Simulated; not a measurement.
Bulk crystal (Bi₂Te₃) after relaxation:

Space group R-3m:H (No. 166). a = 4.472 Å, b = 4.472 Å, c = 29.508 Å, α = 90.00°, β = 90.00°, γ = 120.00°
```json
{"atom": "Bi", "site": "6c", "symmetry": "3m", "x": "0.0000", "y": "0.0000", "z": "0.2043"}
{"atom": "Te", "site": "3a", "symmetry": "-3m", "x": "0.6667", "y": "0.3333", "z": "0.3333"}
{"atom": "Te", "site": "6c", "symmetry": "3m", "x": "0.3333", "y": "0.6667", "z": "0.2654"}
```

Miller indices refer to the conventional cell of R3m (No. 160), a = 4.472 Å, b = 4.472 Å, c = 29.508 Å, α = 90.00°, β = 90.00°, γ = 120.00°.

The (001) slab of 10 planes, 17.7 Å thick with 15 Å of vacuum as cut; outer planes Te (top) and Te (bottom).

Level of theory: DFT PBE, scalar-relativistic, plane waves, PAW. Settings: cutoff 420 eV, Γ-centred mesh 9×9×1 on the computed 10-atom cell, Gaussian smearing of 0.10 eV; no spin polarisation. The cell repeats along c with a dipole correction in the vacuum.

The slab's middle planes relax by over 3 % too, so it holds no bulk-like region.

Results for the relaxed slab:

- Surface energy (mean of both faces): 0.20 J/m²
- Work function: 4.70 eV (top), 5.16 eV (bottom)
- Dipole of the slab along +c, per cell: 0.04 e·Å

Relaxation lowers the energy by 0.091 J/m² a face; the largest move is 0.209 Å.

```
plane (bottom to top) atoms spacing to next, bulk (Å) relaxed (Å) change (%)
                    1     Te                      2.005        1.751       -12.6
                    2     Te                      1.803        1.817        +0.8
                    3     Bi                      2.219        2.166        -2.4
                    4     Bi                      1.803        1.783        -1.1
                    5     Te                      2.007        2.265       +12.9
                    6     Te                      2.005        1.821        -9.2
                    7     Te                      1.803        1.833        +1.7
                    8     Bi                      2.219        2.227        +0.4
                    9     Bi                      1.803        1.706        -5.4
                   10     Te
```

Spin-orbit coupling is left out, which matters for the bands of heavy elements.

The reference crystal is a form of Bi2Te3, which isn't its usual structure.

Wall times, where recorded: PBE single point (2 runs, 5 to 10 atoms), 21 s to 2.1 min each; PBE relaxation (10 atoms), 8.3 min. They ran on one thread of AMD EPYC 9R45 (Zen 5) or Arm Neoverse V1. Launch command: `dft run input.yaml --threads 1 --pin off --max-ram 2560MiB --backend cpu --events-out ev --progress --plain --runs-dir out`. The times give a sense of scale, and aren't a controlled comparison. The hosts were shared with other jobs. The program was a development build.
